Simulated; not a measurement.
Relax this structure to zero stress and force, keeping its symmetry:

```cif
data_structure
_symmetry_space_group_name_H-M 'R-3:H'
_symmetry_Int_Tables_number 148
_cell_length_a 7.5918
_cell_length_b 7.5918
_cell_length_c 7.6982
_cell_angle_alpha 90.000
_cell_angle_beta 90.000
_cell_angle_gamma 120.000
_cell_volume 384.25
loop_
_atom_site_label
_atom_site_type_symbol
_atom_site_symmetry_multiplicity
_atom_site_Wyckoff_symbol
_atom_site_fract_x
_atom_site_fract_y
_atom_site_fract_z
_atom_site_occupancy
Cs1 Cs 3 b 0.00000 0.00000 0.50000 1
Br1 Br 3 a 0.00000 0.00000 0.00000 1
F1 F 18 f 0.55290 0.83578 0.52411 1
```

Computed with DFT LDA, scalar-relativistic, plane waves, PAW.

Settings: cutoff 420 eV, Γ-centred mesh 6×6×6 on the computed 8-atom cell, Gaussian smearing of 0.02 eV; no spin polarisation.

Task: What does it relax to?

Result: The volume doesn't move by more than 0.01 Å³/atom to 16.01 Å³/atom, and the energy changes by under 0.1 meV/atom. Final structure:
```cif
data_structure
_symmetry_space_group_name_H-M 'R-3:H'
_symmetry_Int_Tables_number 148
_cell_length_a 7.5918
_cell_length_b 7.5918
_cell_length_c 7.6982
_cell_angle_alpha 90.000
_cell_angle_beta 90.000
_cell_angle_gamma 120.000
_cell_volume 384.25
loop_
_atom_site_label
_atom_site_type_symbol
_atom_site_symmetry_multiplicity
_atom_site_Wyckoff_symbol
_atom_site_fract_x
_atom_site_fract_y
_atom_site_fract_z
_atom_site_occupancy
Cs1 Cs 3 b 0.00000 0.00000 0.50000 1
Br1 Br 3 a 0.00000 0.00000 0.00000 1
F1 F 18 f 0.55290 0.83578 0.52411 1
```

Cost: 1 run of about 0.22 core-minutes, on Oxide Virtual Turin-like Processor (Zen 5) (shared hosts).